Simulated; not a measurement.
Here is a calculation.

Contents of input.yaml:

```yaml
crystal:
  lattice:
    - [2.671606, 0.0, 0.0]
    - [0.0, 2.671606, 0.0]
    - [0.0, 0.0, 2.131882]
  atoms:
    - { symbol: O, position: [0.5, 0.5, 0.5] }
    - { symbol: Li, position: [0.0, 0.0, 0.0] }
hamiltonian:
  xc: rpbe
  pseudopotentials: { kind: paw }
kpoints:
  mp_grid: { grid: [10, 10, 12] }
  band_path:
    path:
      - [[0.0, 0.0, 0.0], [0.0, 0.5, 0.0], [0.5, 0.5, 0.0], [0.0, 0.0, 0.0], [0.0, 0.0, 0.5], [0.0, 0.5, 0.5], [0.5, 0.5, 0.5], [0.0, 0.0, 0.5]]
      - [[0.0, 0.5, 0.0], [0.0, 0.5, 0.5]]
      - [[0.5, 0.5, 0.0], [0.5, 0.5, 0.5]]
    npoints: 14
scf:
  occupations: { method: fermi_dirac, width: 0.05 }
  n_extra_bands: 6
output:
  forces: true
  stress: true
  eigenvalues: true
  fatbands: true
```

Potentials or basis: built-in PAW.

The run is started by

```sh
$ dft run input.yaml --threads 2 --pin off --max-ram 5632MiB --backend cpu --events-out ev --progress --plain --runs-dir out
```

Task: Estimate the band gap on the k mesh.

Result: None (metal or under the smearing width).

Task: Predict the pressure.

Result: 3.0 GPa.

Stress tensor (GPa, compression positive):
```
 4.91  0.00  0.00
 0.00  4.91  0.00
 0.00  0.00 -0.77
```

Caveat: the pressure holds a Pulay correction of +0.7 GPa for the finite cutoff; an odd number of electrons without spin polarisation forces a metal; a magnetic or distorted state may lie lower; the PAW data sets come from PBE, with cores solved anew for the run's functional, which leaves a small shift of forces and pressure.

The RPBE band structure behind this (2 atoms in its input) took 0.9 s of wall time on 2 threads of Intel Xeon 6975P-C (Granite Rapids), with a peak memory of 0.29 GiB. The host was shared, so the time is rough. The program was a development build.
